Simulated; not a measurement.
# Exchange in MnF3 by functional

```yaml
crystal:
  lattice:
    - [4.45200, -2.51850, 0.00000]
    - [4.45200, 2.51850, 0.00000]
    - [-3.18229, 0.00000, 4.47754]
  atoms:
    - { symbol: Mn, position: [0.00000, 0.50000, 0.50000] }
    - { symbol: Mn, position: [0.50000, 0.00000, 0.00000] }
    - { symbol: F, position: [0.84000, 0.76800, 0.23200] }
    - { symbol: F, position: [0.23200, 0.16000, 0.26800] }
    - { symbol: F, position: [0.16000, 0.23200, 0.76800] }
    - { symbol: F, position: [0.76800, 0.84000, 0.73200] }
    - { symbol: F, position: [0.63300, 0.36700, 0.25000] }
    - { symbol: F, position: [0.36700, 0.63300, 0.75000] }
```

The same starts (parallel, antiparallel patterns that fit this cell, and no moments) were run with plane-wave PAW DFT (atoms fixed, collinear spin, no spin-orbit coupling; 5×5×5 Γ-centred mesh, fermi-dirac occupations of width 0.050 eV) at these levels: r2SCAN, 500 eV; r2SCAN with U_eff = 2.7 eV on Mn d (all-electron-ortho-atomic projectors), 500 eV.

Problem. How do order, exchange and moments depend on the level?

Solution. The runs give, at zero smearing:

```json
{"level": "r2SCAN", "lowest state": "parallel moments", "mean moment on Mn (μB)": "3.22", "parallel less best compensated antiparallel (meV per Mn)": "-55", "gain over no moments (meV per Mn)": "2971"}
{"level": "r2SCAN + U", "lowest state": "parallel moments", "mean moment on Mn (μB)": "3.27", "parallel less best compensated antiparallel (meV per Mn)": "-45", "gain over no moments (meV per Mn)": "3482"}
```

Site moments are taken in small spheres that don't touch (radius about 0.4 of the atom's shortest bond), so those of the magnetic atoms read low. Both levels favour parallel moments: the difference runs from -55 to -45 meV per Mn.

The cell is that of a Crystallography Open Database entry, unchanged.

Caveats: only orders that fit this cell were tried, so the true order may need a larger cell or canted moments; atoms and cell are held at the entry's values; differences under about 5 meV per magnetic atom weren't tested against a denser mesh or another U, and are taken as unresolved; the U is a value in common use, not computed for this crystal; the state without moments isn't the paramagnet, so the last column is no ordering energy, and a U inflates it.
